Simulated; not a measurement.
**BeSe: equation of state with PBE0**

Crystal: BeSe.

```
Se Be
1.0
     0.00000    2.53500    2.53500
     2.53500    0.00000    2.53500
     2.53500    2.53500    0.00000
Se Be
1 1
Cartesian
  3.8025 3.8025 3.8025
  0.0000 0.0000 0.0000
```

```json
{"Program": "unnamed code", "Task": "equation of state", "Functional": "PBE0", "Potentials or basis": "built-in PAW", "Cutoff": "420 eV", "Density cutoff": "1680 eV", "k mesh": "6 × 6 × 6", "Occupations": "fermi-dirac, width 0.05 eV", "Spin": "no spin polarisation"}
```

The equilibrium volume is 17.05 Å³/atom, the bulk modulus is 81 GPa and the pressure derivative of the bulk modulus is 3.8.

Energy against volume, from the lowest point:
| volume (Å³/atom) | energy (meV/atom) |
| --- | --- |
| 15.313 | 52.99 |
| 15.639 | 33.75 |
| 15.965 | 19.23 |
| 16.290 | 9.03 |
| 16.616 | 2.73 |
| 16.942 | 0.00 |
| 17.268 | 0.53 |

All runs of the series together: 2.3 min on 2 threads of AMD EPYC 7R13 Processor (Zen 3), on a shared host.

Caveat: the PAW data sets were made with another functional, which shifts forces and pressure a little. Zero-point motion and thermal expansion aren't in these numbers.
